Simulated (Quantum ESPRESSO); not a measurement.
## HgS in Quantum ESPRESSO: convergence with k mesh

Input of the first run (k mesh 1 × 1 × 1); the others differ in this setting and in those tied to it:

The input pw.in:

```
&CONTROL
  calculation = 'scf'
  prefix = 'pwscf'
  outdir = './tmp'
  pseudo_dir = './pseudo'
  tprnfor = .true.
  tstress = .true.
  disk_io = 'nowf'
/
&SYSTEM
  ibrav = 0
  nat = 2
  ntyp = 2
  ecutwfc = 36
  ecutrho = 216
  nbnd = 15
  occupations = 'smearing'
  smearing = 'mv'
  degauss = 0.00999582
/
&ELECTRONS
  conv_thr = 4d-10
  electron_maxstep = 120
  mixing_beta = 0.5
/
ATOMIC_SPECIES
Hg   200.5920 Hg.GGA_PBE-JTH.UPF
S     32.0600 S.GGA_PBE-JTH.UPF
CELL_PARAMETERS angstrom
   0.0000000000    2.7907650000    2.7907650000
   2.7907650000    0.0000000000    2.7907650000
   2.7907650000    2.7907650000    0.0000000000
ATOMIC_POSITIONS crystal
Hg     0.0000000000    0.0000000000    0.0000000000
S      0.5000000000    0.5000000000    0.5000000000
K_POINTS automatic
1 1 1 0 0 0
```

Potentials or basis: JTH 2.0 PBE.

The run is started by

```console
$ OMP_NUM_THREADS=1 pw.x -in pw.in > pw.out
```

Measurements of this composition are mostly on another form, of space group No. 152.

Hardware: 1 thread of Arm Neoverse V1, on a shared host.

Q: The values tried are 1 × 1 × 1, 2 × 2 × 2, 4 × 4 × 4, 5 × 5 × 5, 6 × 6 × 6, 7 × 7 × 7, 8 × 8 × 8, 10 × 10 × 10, 11 × 11 × 11, loosest first. From which on does the gap on the mesh stay within 0.01 eV of the tightest run that finished?

A: From 2 × 2 × 2 on.

| k mesh | energy less the tightest run, at zero smearing (meV/atom) | pressure (GPa) | gap on the mesh (eV) | SCF cycles | CPU time (s) | peak memory (GiB) |
| --- | --- | --- | --- | --- | --- | --- |
| 1 × 1 × 1 | 3142.07 | 35.27 | 10.448 | 26 | 11 | 0.09 |
| 2 × 2 × 2 | 361.37 | 4.71 | 0.000 | 11 | 6.5 | 0.09 |
| 4 × 4 × 4 | 6.85 | 0.07 | 0.000 | 11 | 8.2 | 0.09 |
| 5 × 5 × 5 | 3.90 | -0.19 | 0.000 | 11 | 8.9 | 0.09 |
| 6 × 6 × 6 | 15.59 | -0.17 | 0.000 | 11 | 11 | 0.09 |
| 7 × 7 × 7 | -2.38 | -0.39 | 0.000 | 12 | 13 | 0.09 |
| 8 × 8 × 8 | -2.94 | -0.52 | 0.000 | 12 | 17 | 0.09 |
| 10 × 10 × 10 | 1.51 | -0.37 | 0.000 | 10 | 21 | 0.1 |
| 11 × 11 × 11 | 0.00 | -0.48 | 0.000 | 11 | 26 | 0.1 |

Not settled before the last step: the energy (to 1 meV/atom), the pressure (to 0.1 GPa). Meshes of other sizes hit other points, so gaps and Fermi surfaces needn't settle smoothly. The tightest run that finished is the yardstick and may itself not be fully converged.

Caveat, for the tightest run too: the cutoff is low for these files, which shifts pressure and relaxed volume. Spin-orbit coupling is left out, which matters for the levels of Hg.

Quantum ESPRESSO was version 7.5.
